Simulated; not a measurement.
Runs of the program on NiPt. Symmetry: P4/mmm, No. 123, tetragonal system. The conventional cell has a = 2.710 Å, b = 2.710 Å, c = 3.578 Å, α = 90.00°, β = 90.00°, γ = 90.00°. Around Pt (site symmetry 4/mmm) lie 8 Ni at 2.62 Å and 4 Pt at 2.71 Å. Ni (site symmetry 4/mmm) is surrounded by 8 Pt at 2.62 Å and 4 Ni at 2.71 Å. The cell comes from a database or a generator and needn't be the stable form of this composition.

```tsv
task	level	cell	k mesh	smearing	mesh quality	gap on the mesh (eV)	pressure (GPa)	moment (μB)	V0 of scaled cells (Å³/atom)	B0 (GPa)
single point	PBEsol	as given	10 × 10 × 8	fermi-dirac 0.05 eV	not flagged	none	-5.4	1.10	-	-
single point	PBEsol	as given	10 × 10 × 8	gaussian 0.05 eV	not flagged	none	-5.4	1.11	-	-
equation of state	LDA	as given	10 × 10 × 8	fermi-dirac 0.05 eV	not flagged	-	-	-	(b)	260
equation of state	HSE06	as given	6 × 6 × 4	fermi-dirac 0.05 eV	coarse	-	-	-	(a)	218
relaxation of cell and atoms	PBE0	relaxed	5 × 5 × 4	fermi-dirac 0.05 eV	coarse	none	-	1.78	-	-
```

Alike in all rows: potentials or basis built-in PAW; spin collinear, ferromagnetic start; cutoff (eV) 420.

Question: Estimate the missing entries.

Answer: (a) 13.59; (b) 12.49.

Caveats: some runs use coarse meshes; the PAW data sets come from PBE, with cores solved anew for the run's functional, which leaves a small shift of forces and pressure; the cell was scaled at fixed shape and fractional positions, which overstates the stiffness of a crystal with free parameters, most of all of layers and chains (some runs); the magnetic or orbital state may not be the lowest (some runs); the plane-wave basis is chosen anew once the cell has moved, so the energies of steps on either side of that aren't comparable (some runs).

A k mesh can miss the band edges, and the runs leave out spin-orbit coupling on Pt.

A gap of «none» marks a metal or a gap under the smearing width.

Not every run made on this cell is shown here.

Wall time of the runs with 2 atoms in the input: PBEsol single point (2 runs), 8.3 to 12 s each on 1 to 2 threads; LDA equation of state, 98 s on one thread; PBE0 cell relaxation, 1.9 min on one NVIDIA H100 GPU, with 2 threads; HSE06 equation of state, 4.1 min on 2 threads. They ran on 1 to 2 threads of various AMD EPYC, Arm Neoverse and Intel Xeon processors, plus one NVIDIA H100 GPU for one of the runs. The times give a sense of scale, and aren't a controlled comparison. The hosts were shared with other jobs. The program was a development build.
